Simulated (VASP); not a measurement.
ScF3:

```
Sc F
1.0
     4.01245    0.00000    0.00000
     0.00000    4.01245    0.00000
     0.00000    0.00000    4.01245
Sc F
1 3
Cartesian
  0.0000 0.0000 0.0000
  0.0000 0.0000 2.0062
  0.0000 2.0062 0.0000
  2.0062 0.0000 0.0000
```

```yaml
Program: VASP 6.6.1
Task: relaxation of cell and atoms
Functional: RPBE
Dispersion: D3(BJ)
Potentials_or_basis: VASP PAW PBE potentials, release 64 (Sc_sv, F)
Cutoff: 600 eV
k_mesh: 7 × 7 × 7
Occupations: fermi-dirac, width 0.05 eV
Spin: no spin polarisation
```

At the start: pressure 3.3 GPa; volume 16.15 Å³/atom.

Where does the relaxation end?

Over 3 steps the energy falls by 5.7 meV/atom and the volume is 16.72 Å³/atom (+3.5 %); space group Pm-3m (No. 221, to 0.05 Å).

The path:
| step | energy change (eV) | largest force (eV/Å) | pressure (GPa) | volume (Å³) |
| --- | --- | --- | --- | --- |
| 1 | 0.0000 | 0.0000 | 3.30 | 64.60 |
| 2 | -0.0197 | 0.0000 | -1.10 | 67.76 |
| 3 | -0.0227 | 0.0000 | 0.00 | 66.88 |

Final structure:
```
CELL_PARAMETERS angstrom
4.05914 0.00000 0.00000
0.00000 4.05914 0.00000
0.00000 0.00000 4.05914
ATOMIC_POSITIONS crystal
Sc 0.00000 0.00000 0.00000
F 0.00000 0.00000 0.50000
F 0.00000 0.50000 0.00000
F 0.50000 0.00000 0.00000
```

Caveat: the PAW data sets were made with another functional, which shifts forces and pressure a little.

Timing: the RPBE+D3(BJ) cell relaxation behind this (4 atoms in its input) took 59 s of wall time on one MPI rank of Intel Xeon Platinum 8488C (Sapphire Rapids). Launch command: `mpirun -np 1 vasp_std > vasp.out`. The host was shared with other jobs.
